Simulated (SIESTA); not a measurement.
Set up this calculation in SIESTA 5.4.2, as the native input.

- Task: band structure
- Functional: PBEsol
- Potentials or basis: PseudoDojo 0.4 standard (PBEsol files)
- Basis: DZP (energy shift 0.003 Ry; two zetas on semicore shells)
- Grid cutoff: 800 Ry
- Energy shift: 0.003 Ry
- k mesh: 7 × 7 × 7
- Occupations: fermi-dirac, width 0.05 eV
- Spin: no spin polarisation

The system is HfPbO3.

```
CELL_PARAMETERS angstrom
4.15548 0.00000 0.00000
0.00000 4.15548 0.00000
0.00000 0.00000 4.23859
ATOMIC_POSITIONS crystal
Pb 0.00000 0.00000 0.00000
Hf 0.50000 0.50000 0.50000
O 0.50000 0.50000 0.00000
O 0.50000 0.00000 0.50000
O 0.00000 0.50000 0.50000
```

The cell comes from a database or a generator and needn't be the stable form of this composition.

The cell isn't the ideal one: cell strained along z.

These files were run (other wordings do the same):

HfPbO3.fdf

```
SystemName                      HfPbO3
SystemLabel                     HfPbO3
NumberOfSpecies                 3
NumberOfAtoms                   5
%block ChemicalSpeciesLabel
  1  82 Pb
  2  72 Hf
  3   8 O
%endblock ChemicalSpeciesLabel

LatticeConstant                 1.0 Ang
%block LatticeVectors
     4.1554810000     0.0000000000     0.0000000000
     0.0000000000     4.1554810000     0.0000000000
     0.0000000000     0.0000000000     4.2385906200
%endblock LatticeVectors
AtomicCoordinatesFormat         Fractional
%block AtomicCoordinatesAndAtomicSpecies
     0.0000000000     0.0000000000     0.0000000000  1  Pb
     0.5000000000     0.5000000000     0.5000000000  2  Hf
     0.5000000000     0.5000000000     0.0000000000  3  O
     0.5000000000     0.0000000000     0.5000000000  3  O
     0.0000000000     0.5000000000     0.5000000000  3  O
%endblock AtomicCoordinatesAndAtomicSpecies

%block kgrid.MonkhorstPack
    7   0   0  0.0
    0   7   0  0.0
    0   0   7  0.0
%endblock kgrid.MonkhorstPack
XC.Functional                   GGA
XC.Authors                      PBEsol
PAO.BasisSize                   DZP
PAO.EnergyShift                 0.003 Ry
Mesh.Cutoff                     800 Ry
OccupationFunction              FD
ElectronicTemperature           0.05 eV
MaxSCFIterations                120
SCF.MustConverge                false
SCF.Mixer.Method                Pulay
SCF.Mixer.Weight                0.25
SCF.Mixer.History               8
SCF.DM.Tolerance                5.0e-05
SCF.H.Tolerance                 1.0e-03 eV
WriteForces                     true
Charge.Mulliken                 end
BandLinesScale                  ReciprocalLatticeVectors
%block BandLines
    1    0.000000   0.000000   0.000000  \Gamma
    8    0.000000   0.500000   0.000000  X
    8    0.500000   0.500000   0.000000  M
   12    0.000000   0.000000   0.000000  \Gamma
    8    0.000000   0.000000   0.500000  Z
    8    0.000000   0.500000   0.500000  R
    8    0.500000   0.500000   0.500000  A
   12    0.000000   0.000000   0.500000  Z
    1    0.000000   0.500000   0.000000  X
    8    0.000000   0.500000   0.500000  R
    1    0.500000   0.500000   0.000000  M
    8    0.500000   0.500000   0.500000  A
%endblock BandLines
%block PAO.Basis
  Pb 4
  n=6 0 2
    6.155 0.000
  n=6 1 2
    8.826 0.000
  n=5 2 2
    4.164 0.000
  n=6 2 1
    8.826
  Hf 5
  n=5 0 2
    3.241 0.000
  n=6 0 2
    8.114 0.000
  n=5 1 2
    3.929 0.000
  n=6 1 1
    8.114
  n=5 2 2
    7.842 0.000
%endblock PAO.Basis
```

Potentials or basis: PseudoDojo 0.4 standard (PBEsol files), DZP (energy shift 0.003 Ry; two zetas on semicore shells).

Command:

```console
$ siesta HfPbO3.fdf > HfPbO3.out 2>&1
```

It gave:

```yaml
Pressure: -6.5 GPa
Band_gap_on_the_k_mesh: 2.45 eV, indirect (least direct gap 2.64 eV)
Band_gap_along_the_path: 2.16 eV, indirect (least direct gap 2.26 eV)
```

Caveat: short orbitals over semicore shells can move pressures by several GPa; spin-orbit coupling is left out, which as a rule narrows the gap of such compounds by several tenths of an eV; the mesh misses the band edges, which the band path finds closer together; the basis of atomic orbitals isn't converged, which shifts pressures, moduli and gaps.

It took 3.3 min on 1 thread of Intel(R) Xeon(R) Platinum 8259CL CPU @ 2.50GHz (Skylake/Cascade Lake), on a shared host, peak memory 0.56 GiB.
